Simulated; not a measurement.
Runs of the program on NiS. The structure is hexagonal, space group P6_3/mmc (No. 194). The conventional cell has a = 3.425 Å, b = 3.425 Å, c = 5.340 Å, α = 90.00°, β = 90.00°, γ = 120.00°. Ni (site symmetry -3m) has 6 S at 2.39 Å and 2 Ni at 2.67 Å as nearest neighbours. Around S (site symmetry -6m2) lie 6 Ni at 2.39 Å.

```csv
task,level,cell,k mesh,cutoff (eV),atoms under strain,points for each segment of the path,gap on the mesh (eV),pressure (GPa),moment (μB),relaxed volume (Å³/atom)
phonons,LDA,as given,7 × 7 × 4,420,-,-,none,-,0.00,-
relaxation of cell and atoms,PBEsol+D4,relaxed,9 × 9 × 5,420,-,-,none,0.0,0.00,12.55
elastic constants,LDA,as given,7 × 7 × 4,420,relaxed,-,none,-12.7,0.00,-
band structure,BLYP,as given,9 × 9 × 5,420,-,14,none,7.5,0.00,-
elastic constants,PBEsol,as given,7 × 7 × 4,420,relaxed,-,none,(c),0.00,-
band structure,r2SCAN,as given,9 × 9 × 5,500,-,14,(a),4.2,0.00,-
relaxation of cell and atoms,RPBE,relaxed,9 × 9 × 5,420,-,-,-,0.0,0.00,(b)
relaxation of cell and atoms,BLYP+D3(BJ),relaxed,9 × 9 × 5,420,-,-,-,0.0,0.00,13.34
```

Alike in all rows: potentials or basis built-in PAW; spin collinear, ferromagnetic start; smearing fermi-dirac 0.05 eV.

Problem. Fill in the values left out.

Solution. (a) 0.71; (b) 13.78; (c) -8.6.

Caveats: the PAW data sets come from PBE, with cores solved anew for the run's functional, which leaves a small shift of forces and pressure; the starting moments weren't kept (some runs); the plane-wave basis is chosen anew once the cell has moved, so the energies of steps on either side of that aren't comparable (some runs); the cell is more than 3 GPa from zero pressure, which shifts response properties (some runs); the elastic tensor has a negative eigenvalue, so either the cell is unstable as it stands or the mesh is too thin (some runs); pairwise dispersion overbinds metals, which lowers pressure and volume (some runs); the magnetic or orbital state may not be the lowest (some runs).

A k mesh can miss the band edges.

A gap of «none» marks a metal or a gap under the smearing width.

Runs at the PBE level aren't shown here.

Time and hardware: 8 timed runs behind this took 34 s to 3.4 min of wall time each (median 60 s), on 2 threads of Intel Xeon at 2.5 GHz (Skylake/Cascade Lake). Of these: BLYP band structure (4 atoms), 34 s; BLYP+D3(BJ) cell relaxation (4 atoms), 38 s; PBEsol+D4 cell relaxation (4 atoms), 51 s; LDA elastic-constant run (4 atoms), 70 s; LDA phonon run, 95 s; r2SCAN band structure (4 atoms), 3.4 min. Launch command: `dft run input.yaml --threads 2 --pin off --max-ram 5632MiB --backend cpu --events-out ev --progress --plain --runs-dir out`. Each time covers all that its run computed. The hosts were shared with other jobs. The program was a development build.
